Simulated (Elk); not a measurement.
**Volume dependence in SnSe by APW+lo**

```
CELL_PARAMETERS angstrom
4.28533 0.00000 0.00000
0.00000 4.28533 0.00000
0.00000 0.00000 10.99069
ATOMIC_POSITIONS crystal
Sn 0.50000 0.00000 0.37223
Sn 0.00000 0.50000 0.62777
Se 0.50000 0.00000 0.61604
Se 0.00000 0.50000 0.38396
```

Atom numbers follow the list: Sn1, Sn2, Se3, Se4.

Structure from Materials Project entry mp-8936 (possibly hypothetical), not relaxed further.

No spin–orbit coupling, which matters for the heavy atoms here.

These are results of DFT, PBE, all-electron APW+lo, Dirac cores, scalar-relativistic bands in Elk 11.2.3 with local patches, not measurements.

Sampling and basis: a Γ-centred 6×6×3 k mesh, Fermi–Dirac smearing of 0.0272 eV, R·Kmax = 8 on the mean sphere radius, lmax = 10, no spin polarisation; no run of a second program bears this one out, and levels, gaps and moments can depend on Elk's basis and start.

Sphere radii are held at Sn 2.42, Se 2.24 bohr in all runs.

```tsv
run	gap on the k mesh (eV)	sphere charge Sn1 (e)	Vzz Sn1 (10²¹ V/m²)	sphere charge Se3 (e)	Vzz Se3 (10²¹ V/m²)
V/V(cell) = 0.94	1.41	47.622	-13.40	32.036	-2.79
V/V(cell) = 0.96	1.46	47.610	-13.34	32.025	-2.56
V/V(cell) = 0.98	1.50	47.598	-13.29	32.015	-2.33
V/V(cell) = 0.99	1.51	47.592	-13.26	32.010	-2.22
V/V(cell) = 1	1.52	47.587	-13.23	32.005	-2.11
V/V(cell) = 1.01	1.53	47.582	-13.20	32.000	-2.00
V/V(cell) = 1.02	1.54	47.577	-13.18	31.995	-1.90
V/V(cell) = 1.04	1.56	47.567	-13.13	31.986	-1.69
V/V(cell) = 1.06	1.57	47.558	-13.08	31.978	-1.48
```

Time and hardware: 9 timed runs behind this (inputs of 4 atoms) needed 3.5 to 4.7 min of wall time each (median 4 min), on one thread of Arm Neoverse V2 or Intel Xeon Platinum 8375C (Ice Lake), where recorded. Some hosts were shared with other jobs.
